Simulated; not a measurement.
YN:

```
CELL_PARAMETERS angstrom
0.00000 2.43850 2.43850
2.43850 0.00000 2.43850
2.43850 2.43850 0.00000
ATOMIC_POSITIONS crystal
Y 0.00000 0.00000 0.00000
N 0.50000 0.50000 0.50000
```

```yaml
Program: an electronic-structure code
Task: single point
Functional: PBEsol
Potentials_or_basis: all-electron LAPW, scalar-relativistic
Cutoff: 246 eV (chosen from the basis error)
Basis_error_allowed: 0.001 eV/atom
k_mesh: 9 × 9 × 9
Occupations: fermi-dirac, width 0.05 eV
Spin: no spin polarisation
```

On this cell: pressure -2.1 GPa; largest force zero by symmetry; band gap on the k mesh 0.16 eV, indirect (least direct gap 0.56 eV).

The same run follows on a disturbed copy (atoms moved at random, drawn with an rms of 0.05 Å):

```
CELL_PARAMETERS angstrom
0.00000 2.43850 2.43850
2.43850 0.00000 2.43850
2.43850 2.43850 0.00000
ATOMIC_POSITIONS crystal
Y 0.01193 0.98222 0.01773
N 0.49027 0.50510 0.50827
```

Q: What changes?

A: The energy moves by +2.4 meV/atom; pressure -1.9 GPa; largest force 0.147 eV/Å; band gap on the k mesh 0.26 eV, indirect (least direct gap 0.63 eV).

Forces on the atoms (eV/Å):
```
Y    0.046 -0.139  0.004
N   -0.046  0.139 -0.004
```

Stress tensor (GPa, compression positive):
```
-2.12  0.07  0.00
 0.07 -1.11  0.01
 0.00  0.01 -2.37
```

Caveats: an odd mesh through Γ misses points on the zone boundary, where band edges often lie.

Time and hardware: of two timed runs behind this (PBEsol single point; inputs of 2 atoms), the shorter needed 6.4 s of wall time and the longer 91 s, on one thread of Arm Neoverse V2. Launch command: `dft run input.yaml --threads 1 --pin off --max-ram 3072MiB --backend cpu --events-out ev --progress --plain --runs-dir out`. The hosts were shared, and the program was a development build.
